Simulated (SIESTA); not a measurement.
Runs of SIESTA 5.4.2 on MnSe. It takes space group Fm-3m (No. 225, cubic). The conventional cell has a = 5.469 Å, b = 5.469 Å, c = 5.469 Å, α = 90.00°, β = 90.00°, γ = 90.00°. Se (site symmetry m-3m) has 6 Mn at 2.73 Å as nearest neighbours. Mn (site symmetry m-3m) is surrounded by 6 Se at 2.73 Å. The cell is a database's computed one.

```csv
task,level,potentials or basis,energy shift,gap on the mesh (eV),pressure (GPa),moment (μB)
band structure,LDA,"PseudoDojo 0.4 standard (LDA files), DZP (energy shift 0.003 Ry; two zetas on semicore shells)",0.003 Ry,none,-8.4,(b)
single point,PBEsol,"PseudoDojo 0.4 standard (PBEsol files), DZP (energy shift 0.003 Ry; two zetas on semicore shells)",0.003 Ry,none,-5.3,4.74
band structure,BLYP,"PseudoDojo 0.4 standard (PBE files), DZP (energy shift 0.003 Ry; two zetas on semicore shells)",0.003 Ry,none,2.3,4.71
band structure,LDA,"PseudoDojo 0.4 standard (LDA files), DZP (energy shift 0.002 Ry)",0.002 Ry,none,-7.5,(a)
```

Alike in all rows: spin collinear, ferromagnetic start; cell as given; k mesh 8 × 8 × 8; smearing fermi-dirac 0.05 eV; grid cutoff 800 Ry.

Problem. Fill in the values left out.

Solution. (a) 4.68; (b) 4.67.

Caveats: the basis of atomic orbitals isn't converged, which shifts pressures, moduli and gaps; a cell with one magnetic atom can't hold antiferromagnetic order, which such compounds often take; semilocal functionals often make such compounds metallic where correlation or magnetic order opens a gap, which also shifts bond lengths; short orbitals over semicore shells can move pressures by several GPa (some runs); the potentials were made for another functional, which shifts forces and pressure (some runs); semicore shells carry a single zeta, which can move pressures by several GPa and volumes by a few percent (some runs).

A k mesh can miss the band edges, and the runs leave out spin-orbit coupling on Se.

A gap of «none» marks a metal or a gap under the smearing width.

Not every run made on this cell is shown here.

Wall times with 2 atoms in the input: BLYP band structure, 46 s on one thread of Intel Xeon 6975P-C (Granite Rapids); PBEsol single point, 49 s on one thread of Intel Xeon 6975P-C (Granite Rapids); LDA band structure (2 runs), 42 to 58 s each on one thread of Arm Neoverse V2. Launch command of the longest: `siesta MnSe.fdf > MnSe.out 2>&1`. This isn't a like-for-like benchmark. The hosts were shared, so the times are rough.
